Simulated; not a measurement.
## Epitaxial strain in Fe: moduli and critical thickness

Theory: DFT PBE, scalar-relativistic, plane waves, PAW. (420 eV cutoff, 14×14×14 k-mesh, Gaussian smearing of 0.10 eV, collinear spin)

Starting point, cell and atoms relaxed:

```xyz
2
Lattice="2.8317 0.0000 0.0000 0.0000 2.8317 0.0000 0.0000 0.0000 2.8317" Properties=species:S:1:pos:R:3 pbc="T T T"
Fe    0.0000    0.0000    0.0000
Fe    1.4158    1.4158    1.4158
```

The a-b plane is strained alike in both directions, as on a substrate, while c and the atoms relax within the symmetry that the strain leaves. Stress is positive in compression; energies are free energies at the smearing used, per atom. In a metal the modulus and the response of c depend on the k mesh and the smearing, and in simple metals such as Al they can be off by tens of per cent.

```
strain (%) c (Å)  σ in plane (GPa)  ΔE (meV/atom)
      -4.5  3.0075             12.13          40.53
      -3.0  2.9348              8.45          18.23
      -1.5  2.8773              4.35           4.57
      +0.0  2.8317             -0.08           0.00
      +1.5  2.7908             -4.26           4.60
      +3.0  2.7544             -7.91          17.75
      +4.5  2.7197            -10.29          37.38
```

Get the biaxial modulus twice, from the stresses and from the energies of the innermost pair.

From stress: M = −Δσ/Δε = (4.35 − (-4.26)) / 0.030 = 287 GPa. Two in-plane directions each store σε/2, so the energy density is Mε²: M = (mean ΔE)/(V ε²) = 4.59 meV / (11.353 Å³ × 0.015²) × 0.16022 GPa Å³/meV = 288 GPa. The two agree.

How well does Mε², with M from the stresses, predict the outermost points?

41.2 meV predicted against 40.5 computed at -4.5 %; 41.2 meV predicted against 37.4 computed at +4.5 %. The departures hold terms beyond second order and the noise of the energies.

How does c respond, and up to what thickness can a film with 1 % or 2 % misfit stay coherent on a thick substrate?

c answers with ε_c = −1.02 ε. In an isotropic solid that ratio is 2ν/(1 − ν), so ν = r/(2 + r) = 0.34. A film of thickness h stores Mε²h per area, 28.7 mJ/m² per nm at 1 %. The Matthews–Blakeslee balance for pure edge misfit dislocations, h = b/(8πf(1 + ν)) × (ln(h/b) + 1), with b taken as the in-plane vector a = 2.83 Å, solved by iteration, gives 2.8 nm at f = 1 % and 0.9 nm at 2 %. This is an isotropic estimate in which the moduli cancel; the real Burgers vector, glide system, anisotropy and slow kinetics can shift it by a factor of a few, mostly upward.

Wall-clock times with 2 atoms in the input, where recorded: PBE single point, 7.6 s; PBE cell relaxation (6 runs), 62 s to 2 min each. They ran on one thread (processor not recorded). This isn't a like-for-like benchmark. The program was a development build.
